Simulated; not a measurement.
InTe: the effect of functional

Crystal: InTe.

```
Te In
1.0
     3.82989    0.00000    0.00000
     0.00000    3.82989    0.00000
     0.00000    0.00000    3.82989
Te In
1 1
Direct
  0.50000 0.50000 0.50000
  0.00000 0.00000 0.00000
```

The cell comes from a database or a generator and needn't be the stable form of this composition.

The cell isn't the ideal one: volume scaled by 0.96.

Alike in all runs:

* Program: an electronic-structure code
* Task: single point
* Potentials or basis: built-in PAW
* Cutoff: 420 eV (not typed: the program's choice for these potentials)
* k mesh: 7 × 7 × 7
* Occupations: fermi-dirac, width 0.05 eV
* Spin: no spin polarisation

| functional | pressure (GPa) |
| --- | --- |
| LDA | -2.4 |
| PBE | 1.7 |
| PBEsol | ? |

Question: What does the run with functional PBEsol give?

Answer: Pressure -1.3 GPa.

Caveats: the PAW data sets come from PBE, with cores solved anew for the run's functional, which leaves a small shift of forces and pressure (some runs).

Wall-clock times with 2 atoms in the input: PBE single point, 1.6 s; PBEsol single point, 1.7 s; LDA single point, 1.8 s. They ran on 2 threads of Intel Xeon at 2.5 GHz (Skylake/Cascade Lake). The times give a sense of scale, and aren't a controlled comparison. The hosts were shared, and the program was a development build.
